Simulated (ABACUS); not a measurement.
## Pa under changes of volume

One of the cells (25.441 Å³/atom); the others are scaled copies at fixed shape and fractional positions:

```
Pa
1.0
    -1.97550    1.97550    1.62972
     1.97550   -1.97550    1.62972
     1.97550    1.97550   -1.62972
Pa
1
Direct
  0.00000 0.00000 0.00000
```

```yaml
Program: ABACUS 3.10.1
Functional: PBE
Potentials_or_basis: PseudoDojo NC SR 0.4.1 PBE standard, unnamed-code NC actinides
Cutoff: 1361 eV
Density_cutoff: 5442 eV
Basis: DZP LCAO (the cutoffs set its grid)
k_mesh: 10 × 10 × 10
Occupations: fermi-dirac, width 0.05 eV
Spin: no spin polarisation
```

```tsv
volume (Å³/atom)	energy over the lowest point (meV/atom)	pressure (GPa)
23.944	18.66	5.2
24.443	5.95	2.9
24.942	0.00	0.8
25.441	0.30	-1.0
25.939	6.18	-2.7
26.438	?	?
```

Q: What does the run at 26.438 Å³/atom give?

A: Energy over the lowest point 17.19 meV/atom; pressure -4.2 GPa.

Worked out: A Birch-Murnaghan fit of order 3 (a polynomial in V^(-2/3)) to the other rows has its minimum at 25.17 Å³/atom with B0 = V·E''(V) = 96 GPa and B' = 3.7 at fixed shape and positions, which overstates the stiffness. It gives 17.23 meV/atom at 26.438 Å³/atom, against the run's 17.19, and -dE/dV = -4.3 GPa, against -4.2.

Energies are extrapolated to zero smearing.

Caveats: the atomic orbitals were generated for these runs and aren't a published set; the basis of atomic orbitals isn't converged, which shifts pressures, moduli and gaps.

Run times: 6 timed runs behind this (PBE equation of state) needed 6.9 to 9.2 s of wall time each (median 7.7 s), on 4 MPI ranks of Intel Xeon 6975P-C (Granite Rapids). The hosts were shared with other jobs, which can slow a run.
